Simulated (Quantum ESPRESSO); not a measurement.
# SiC (F-43m): a volume series of phonon spectra

Wanted: mode Grüneisen parameters of SiC and a free-energy fit over volumes.

Calculated with Quantum ESPRESSO 7.5; DFT PBE+D3(BJ), scalar-relativistic, plane waves, GBRV ultrasoft pseudopotentials.

**Measured values to reproduce.**

For SiC, 3C polytype (zincblende) (single crystals from silicon oxide and carbon black reaction at 2800 K, annealed in air), “On melting of silicon carbide under pressure” (2012, arxiv:1210.3244) quotes earlier work: lattice constant a (a of cubic 3C-SiC starting crystals) 4.357 Å [Starting-material characterisation; no method, uncertainty or temperature given].

“The effects of helium, strontium, and silver triple ions implanted into SiC” (2023, pmc:10585298) reports for SiC, zincblende 3C (polycrystalline, some 6H present), by Raman spectroscopy, 532 nm (un-implanted polycrystalline wafer, mainly 3C with some 6H): Raman mode (TO, upper component of the split transverse peak) about 794.3 cm⁻¹ [polycrystalline mixed 3C/6H wafer; TO peak is split, unlike ideal 3C].

For SiC, 3C (zinc blende) (high-purity CVD 3C-SiC wafer, 292 K), “Optical properties of silicon carbide for astrophysical applications I. New laboratory infrared reflectance spectra and optical constants” (2008, arxiv:0803.1210) gives, by FTIR reflectance, classical dispersion analysis: infrared mode (TO at Gamma) about 797.5 cm⁻¹ [TO position from reflectance band and dispersion fit; imperfect surface polish].

## 1. Starting point

Symmetry: F-43m, No. 216, cubic system. Conventional cell: a = 4.358 Å, b = 4.358 Å, c = 4.358 Å, α = 90.00°, β = 90.00°, γ = 90.00°. Si has 4 C at 1.89 Å nearest. Nearest to C lie 4 Si at 1.89 Å. Farther neighbours are not listed.

## 2. Probe on a coarse mesh

A cheap single point shows whether the cell is a metal or an insulator and how far it is from rest; that sets the k-mesh and the occupations of what follows.

Input file probe.in:

```
&control
   calculation = 'scf'
   prefix = 'x'
   outdir = './tmp'
   pseudo_dir = './pseudo'
   tprnfor = .true.
   tstress = .true.
   verbosity = 'high'
/
&system
   ibrav = 0
   nat = 2
   ntyp = 2
   ecutwfc = 45.0
   ecutrho = 270.0
   occupations = 'smearing'
   smearing = 'gaussian'
   degauss = 0.01
   vdw_corr = 'grimme-d3'
   dftd3_version = 4
   dftd3_threebody = .false.
/
&electrons
   conv_thr = 1.0d-07
   mixing_beta = 0.7
   electron_maxstep = 100
/
ATOMIC_SPECIES
 Si     28.0850  Si.upf
 C      12.0110  C.upf
CELL_PARAMETERS angstrom
     0.000000000    2.179000000    2.179000000
     2.179000000    0.000000000    2.179000000
     2.179000000    2.179000000    0.000000000
ATOMIC_POSITIONS crystal
 Si     0.000000000   0.000000000   0.000000000
 C      0.250000000   0.250000000   0.250000000
K_POINTS automatic
 8 8 8 0 0 0
```

On the command line:

```console
$ OMP_NUM_THREADS=1 mpirun -n 8 pw.x -nk 8 -in probe.in > probe.out
```

The log of the run:

```text
Program PWSCF v.7.5

     This program is part of the open-source Quantum ESPRESSO suite
     for quantum simulation of materials; please cite
         "P. Giannozzi et al., J. Phys.:Condens. Matter 21 395502 (2009);
         "P. Giannozzi et al., J. Phys.:Condens. Matter 29 465901 (2017);
         "P. Giannozzi et al., J. Chem. Phys. 152 154105 (2020);
     in publications or presentations arising from this work. More details at

     Message from routine setup:
     using ibrav=0 with symmetry is DISCOURAGED, use correct ibrav instead

     G-vector sticks info
     --------------------
     sticks:   dense  smooth     PW     G-vecs:    dense   smooth      PW
     Sum         637     421    139                10417     5769    1067

     Using Slab Decomposition

     bravais-lattice index     =            0
     lattice parameter (alat)  =       5.8233  a.u.
     unit-cell volume          =     139.6363 (a.u.)^3
     number of atoms/cell      =            2
     number of atomic types    =            2
     number of electrons       =         8.00
     number of Kohn-Sham states=            8
     kinetic-energy cutoff     =      45.0000  Ry
     charge density cutoff     =     270.0000  Ry
     scf convergence threshold =      1.0E-07
     mixing beta               =       0.7000
     number of iterations used =            8  plain     mixing
     Exchange-correlation= SLA  PW   PBE  PBE
                           (   1   4   3   4   0   0   0)

     celldm(1)=   5.823326  celldm(2)=   0.000000  celldm(3)=   0.000000
     celldm(4)=   0.000000  celldm(5)=   0.000000  celldm(6)=   0.000000

     crystal axes: (cart. coord. in units of alat)
               a(1) = (   0.000000   0.707107   0.707107 )
               a(2) = (   0.707107   0.000000   0.707107 )
               a(3) = (   0.707107   0.707107   0.000000 )

     reciprocal axes: (cart. coord. in units 2 pi/alat)
               b(1) = ( -0.707107  0.707107  0.707107 )
               b(2) = (  0.707107 -0.707107  0.707107 )
               b(3) = (  0.707107  0.707107 -0.707107 )

     PseudoPot. # 1 for Si read from file:
     ./pseudo/Si.upf
     Pseudo is Ultrasoft + core correction, Zval =  4.0
     Using radial grid of  899 points,  6 beta functions with:
                l(1) =   0
                l(2) =   0
                l(3) =   1
                l(4) =   1
                l(5) =   2
                l(6) =   2
     Q(r) pseudized with  8 coefficients,  rinner =    0.900   0.900   0.900
                                                       0.900   0.900

     PseudoPot. # 2 for C  read from file:
     ./pseudo/C.upf
     Pseudo is Ultrasoft + core correction, Zval =  4.0
     Using radial grid of  721 points,  4 beta functions with:
                l(1) =   0
                l(2) =   0
                l(3) =   1
                l(4) =   1
     Q(r) pseudized with  8 coefficients,  rinner =    1.100   1.100   1.100

     atomic species   valence    mass     pseudopotential
     Si                4.00    28.08500     Si( 1.00)
     C                 4.00    12.01100     C ( 1.00)

     24 Sym. Ops. (no inversion) found

                                    s                        frac. trans.

      isym =  1     identity

 cryst.   s( 1) = (     1          0          0      )
                  (     0          1          0      )
                  (     0          0          1      )

 cart.    s( 1) = (  1.0000000 -0.0000000  0.0000000 )
                  ( -0.0000000  1.0000000  0.0000000 )
                  ( -0.0000000  0.0000000  1.0000000 )

      isym =  2     180 deg rotation - cart. axis [0,0,1]

 cryst.   s( 2) = (     0          1         -1      )
                  (     1          0         -1      )
                  (     0          0         -1      )

 cart.    s( 2) = ( -1.0000000  0.0000000  0.0000000 )
                  (  0.0000000 -1.0000000  0.0000000 )
                  (  0.0000000 -0.0000000  1.0000000 )

      isym =  3     180 deg rotation - cart. axis [0,1,0]

 cryst.   s( 3) = (     0         -1          1      )
                  (     0         -1          0      )
                  (     1         -1          0      )

 cart.    s( 3) = ( -1.0000000 -0.0000000 -0.0000000 )
                  (  0.0000000  1.0000000 -0.0000000 )
                  (  0.0000000  0.0000000 -1.0000000 )

      isym =  4     180 deg rotation - cart. axis [1,0,0]

 cryst.   s( 4) = (    -1          0          0      )
                  (    -1          0          1      )
                  (    -1          1          0      )

 cart.    s( 4) = (  1.0000000  0.0000000 -0.0000000 )
                  ( -0.0000000 -1.0000000 -0.0000000 )
                  ( -0.0000000 -0.0000000 -1.0000000 )

      isym =  5     120 deg rotation - cart. axis [-1,-1,-1]

 cryst.   s( 5) = (     0          0          1      )
[...]
cart.    s( 5) = (  0.0000000  1.0000000 -0.0000000 )
[...]
isym =  6     120 deg rotation - cart. axis [-1,1,1]

 cryst.   s( 6) = (     1         -1          0      )
[...]
cart.    s( 6) = ( -0.0000000 -1.0000000 -0.0000000 )
[...]
isym =  7     120 deg rotation - cart. axis [1,1,-1]

 cryst.   s( 7) = (    -1          1          0      )
[...]
cart.    s( 7) = ( -0.0000000  1.0000000  0.0000000 )
[...]
isym =  8     120 deg rotation - cart. axis [1,-1,1]

 cryst.   s( 8) = (     0          0         -1      )
[...]
cart.    s( 8) = (  0.0000000 -1.0000000  0.0000000 )
[...]
isym =  9     120 deg rotation - cart. axis [1,1,1]

 cryst.   s( 9) = (     0          1          0      )
[...]
cart.    s( 9) = ( -0.0000000  0.0000000  1.0000000 )
[...]
isym = 10     120 deg rotation - cart. axis [-1,1,-1]

 cryst.   s(10) = (    -1          0          1      )
[...]
cart.    s(10) = (  0.0000000 -0.0000000  1.0000000 )
[...]
isym = 11     120 deg rotation - cart. axis [1,-1,-1]

 cryst.   s(11) = (     1          0         -1      )
[...]
cart.    s(11) = (  0.0000000  0.0000000 -1.0000000 )
[...]
isym = 12     120 deg rotation - cart. axis [-1,-1,1]

 cryst.   s(12) = (     0         -1          0      )
[...]
cart.    s(12) = ( -0.0000000 -0.0000000 -1.0000000 )
[...]
isym = 13     inv. 180 deg rotation - cart. axis [1,1,0]

[...]
occupation numbers
[...]
k =-0.1768-0.3536 0.3536 (   714 PWs)   bands (ev):

[...]
occupation numbers
[...]
k =-0.0884-0.2652 0.2652 (   720 PWs)   bands (ev):

[...]
occupation numbers
[...]
k = 0.0000-0.1768 0.1768 (   706 PWs)   bands (ev):

[...]
occupation numbers
[...]
k = 0.3536 0.0000 0.0000 (   713 PWs)   bands (ev):

[...]
occupation numbers
[...]
k = 0.4419 0.0884-0.0884 (   710 PWs)   bands (ev):

[...]
occupation numbers
[...]
k =-0.1768-0.5303 0.5303 (   711 PWs)   bands (ev):

[...]
occupation numbers
[...]
k =-0.0884-0.4419 0.4419 (   710 PWs)   bands (ev):

[...]
occupation numbers
[...]
k = 0.0000-0.3536 0.3536 (   708 PWs)   bands (ev):

[...]
k = 0.5303-0.0000 0.0000 (   709 PWs)   bands (ev):

[...]
k =-0.0884-0.6187 0.6187 (   714 PWs)   bands (ev):

[...]
k = 0.0000-0.5303 0.5303 (   718 PWs)   bands (ev):

[...]
k =-0.7071 0.0000 0.0000 (   724 PWs)   bands (ev):

[...]
k = 0.3536 0.1768 0.0000 (   708 PWs)   bands (ev):

[...]
occupation numbers
[...]
k =-0.2652-0.4419 0.6187 (   712 PWs)   bands (ev):

[...]
occupation numbers
[...]
k =-0.1768-0.3536 0.5303 (   714 PWs)   bands (ev):

[...]
occupation numbers
[...]
k =-0.1768-0.5303 0.7071 (   712 PWs)   bands (ev):

[...]
occupation numbers
[...]
k =-0.0884-0.4419 0.6187 (   713 PWs)   bands (ev):

    -1.1266   2.3278   4.4662   6.0639  13.8011  17.5504  19.2918  21.6495

     occupation numbers
     1.0000   1.0000   1.0000   1.0000   0.0000   0.0000   0.0000   0.0000

          k = 0.0000-0.3536 0.5303 (   712 PWs)   bands (ev):

    -1.4817   2.6296   4.2006   6.6293  14.4949  17.8339  19.2454  20.9392

     occupation numbers
     1.0000   1.0000   1.0000   1.0000   0.0000   0.0000   0.0000   0.0000

          k =-0.7071 0.1768-0.0000 (   714 PWs)   bands (ev):

    -0.8056   1.9705   5.3910   5.4149  12.5234  15.4695  21.4102  22.7673

     occupation numbers
     1.0000   1.0000   1.0000   1.0000   0.0000   0.0000   0.0000   0.0000

          k =-0.7071 0.3536 0.0000 (   724 PWs)   bands (ev):

    -0.6842   2.4370   4.4714   4.7725  14.6705  18.9105  18.9117  19.2327

     occupation numbers
     1.0000   1.0000   1.0000   1.0000   0.0000   0.0000   0.0000   0.0000

     the Fermi energy is    10.2789 ev

!    total energy              =     -21.16143424 Ry
     estimated scf accuracy    <       0.00000008 Ry
     smearing contrib. (-TS)   =      -0.00000000 Ry
     internal energy E=F+TS    =     -21.16143424 Ry

     The total energy is F=E-TS. E is the sum of the following terms:
     one-electron contribution =       5.59975799 Ry
     hartree contribution      =       2.33514823 Ry
     xc contribution           =      -8.12085631 Ry
     ewald contribution        =     -20.93122177 Ry
     DFT-D3 Dispersion         =      -0.04426238 Ry

     convergence has been achieved in   6 iterations

     Forces acting on atoms (cartesian axes, Ry/au):

     atom    1 type  1   force =     0.00000000    0.00000000   -0.00000000
     atom    2 type  2   force =    -0.00000000   -0.00000000    0.00000000
     The non-local contrib.  to forces
     atom    1 type  1   force =    -0.00000000   -0.00000000    0.00000000
     atom    2 type  2   force =     0.00000000    0.00000000    0.00000000
     The ionic contribution  to forces
     atom    1 type  1   force =    -0.00000000   -0.00000000   -0.00000000
     atom    2 type  2   force =     0.00000000    0.00000000    0.00000000
     The local contribution  to forces
     atom    1 type  1   force =     0.00000000   -0.00000000    0.00000000
     atom    2 type  2   force =     0.00000000    0.00000000    0.00000000
     The core correction contribution to forces
     atom    1 type  1   force =    -0.00000000    0.00000000   -0.00000000
     atom    2 type  2   force =    -0.00000000   -0.00000000    0.00000000
     The Hubbard contrib.    to forces
     atom    1 type  1   force =     0.00000000    0.00000000    0.00000000
     atom    2 type  2   force =     0.00000000    0.00000000    0.00000000
     The SCF correction term to forces
     atom    1 type  1   force =    -0.00000000    0.00000000    0.00000000
     atom    2 type  2   force =    -0.00000000   -0.00000000   -0.00000000

     DFT-D3 dispersion contribution to forces:
     atom    1 type  1   force =    -0.00000000    0.00000000   -0.00000000
     atom    2 type  2   force =     0.00000000   -0.00000000    0.00000000

     Total force =     0.000000     Total SCF correction =     0.000000

     DFT-D3 dispersion Force =     0.000000

     Computing stress (Cartesian axis) and pressure

          total   stress  (Ry/bohr**3)                   (kbar)     P=      -16.24
  -0.00011041  -0.00000000   0.00000000          -16.24       -0.00        0.00
   0.00000000  -0.00011041  -0.00000000            0.00      -16.24       -0.00
   0.00000000   0.00000000  -0.00011041            0.00        0.00      -16.24

     kinetic stress (kbar)   6966.30      0.00     -0.00
                                0.00   6966.30     -0.00
                               -0.00      0.00   6966.30

     local   stress (kbar)   -979.13      0.00      0.00
                                0.00   -979.13      0.00
                                0.00      0.00   -979.13

     nonloc. stress (kbar)   2769.67     -0.00     -0.00
                               -0.00   2769.67     -0.00
                               -0.00     -0.00   2769.67

     hartree stress (kbar)    820.02      0.00     -0.00
                                0.00    820.02     -0.00
                               -0.00     -0.00    820.02

     exc-cor stress (kbar)   -123.39      0.00     -0.00
                                0.00   -123.39     -0.00
                               -0.00     -0.00   -123.39

     corecor stress (kbar)  -2072.80      0.00      0.00
                                0.00  -2072.80      0.00
                                0.00      0.00  -2072.80

     ewald   stress (kbar)  -7350.26      0.00      0.00
                                0.00  -7350.26      0.00
                                0.00      0.00  -7350.26

     hubbard stress (kbar)      0.00      0.00      0.00
                                0.00      0.00      0.00
                                0.00      0.00      0.00

     DFT-D   stress (kbar)    -46.65     -0.00     -0.00
[...]
XDM     stress (kbar)      0.00      0.00      0.00
[...]
dft-nl  stress (kbar)      0.00      0.00      0.00
                                0.00      0.00      0.00
                                0.00      0.00      0.00

     TS-vdW  stress (kbar)      0.00      0.00      0.00
                                0.00      0.00      0.00
                                0.00      0.00      0.00

     MDB     stress (kbar)      0.00      0.00      0.00
                                0.00      0.00      0.00
                                0.00      0.00      0.00

     3D-RISM stress (kbar)      0.00      0.00      0.00
                                0.00      0.00      0.00
                                0.00      0.00      0.00

     Writing all to output data dir ./tmp/x.save/ :
     XML data file, charge density, pseudopotentials, collected wavefunctions

   JOB DONE.
```

It took 1.4 s on 8 MPI ranks of Arm Neoverse V2, shared host; 9.6 s of CPU time.

Numbers from this step:

| Quantity | Value |
| --- | --- |
| volume per atom | 10.35 Å³ |
| pressure | -1.624 GPa |
| gap on the k-mesh | 1.369 eV |

The start is under -1.6 GPa at this level and looks like an insulator or semiconductor on this mesh.

[end of part 1 of 9]

[Logs are printed without paths, hosts, clocks, repeated set-up lines and the standing remarks that a program may print on its own settings, such as how far it seeks lower states.]

[Hosts, paths, dates, database ids (printed as entryN), source tags and the programs' standing remarks are cut or masked in the printed files.]

[A step with changed settings may run another functional than the one named; its input shows which.]

[Of the runs on displaced cells, only some may be shown.]
